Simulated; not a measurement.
PtS:

```
Pt S
1.0
     3.49446    0.00000    0.00000
     0.00000    3.49446    0.00000
     0.00000    0.00000    6.11629
Pt S
2 2
Direct
  0.00000 0.50000 0.00000
  0.50000 0.00000 0.50000
  0.00000 0.00000 0.25000
  0.00000 0.00000 0.75000
```

The cell comes from a database or a generator and needn't be the stable form of this composition.

| Quantity | Value |
| --- | --- |
| Program | unnamed code |
| Task | relaxation of cell and atoms |
| Functional | PBEsol |
| Potentials or basis | all-electron LAPW, scalar-relativistic |
| Basis error allowed | 0.002 eV/atom |
| k mesh | 8 × 8 × 5 |
| Occupations | fermi-dirac, width 0.05 eV |
| Spin | no spin polarisation |

At the start: volume 18.67 Å³/atom.

How do energy, volume and symmetry change on relaxing?

Over 4 steps the energy falls by 3.4 meV/atom and the volume is 18.33 Å³/atom (-1.9 %); space group P4_2/mmc (No. 131, to 0.05 Å).

Step by step:
```csv
step,energy change (eV),largest force (eV/Å),volume (Å³)
1,0.0000,0.0000,74.69
2,-0.0136,0.0000,73.16
3,-0.0137,0.0000,73.30
4,-0.0137,0.0000,73.30
```

Final structure:
```
CELL_PARAMETERS angstrom
3.47594 0.00000 0.00000
0.00000 3.47594 0.00000
0.00000 0.00000 6.06709
ATOMIC_POSITIONS crystal
Pt 0.00000 0.50000 0.00000
Pt 0.50000 0.00000 0.50000
S 0.00000 0.00000 0.25000
S 0.00000 0.00000 0.75000
```

Cost: the PBEsol cell relaxation behind this (4 atoms in its input) took 2 min of wall time on 2 threads of Intel Xeon at 2.5 GHz (Skylake/Cascade Lake), with a peak memory of 0.66 GiB. Command: `dft run input.yaml --threads 2 --pin off --max-ram 8192MiB --backend cpu --events-out ev --progress --plain --runs-dir out`. The host was shared, and the program was a development build.
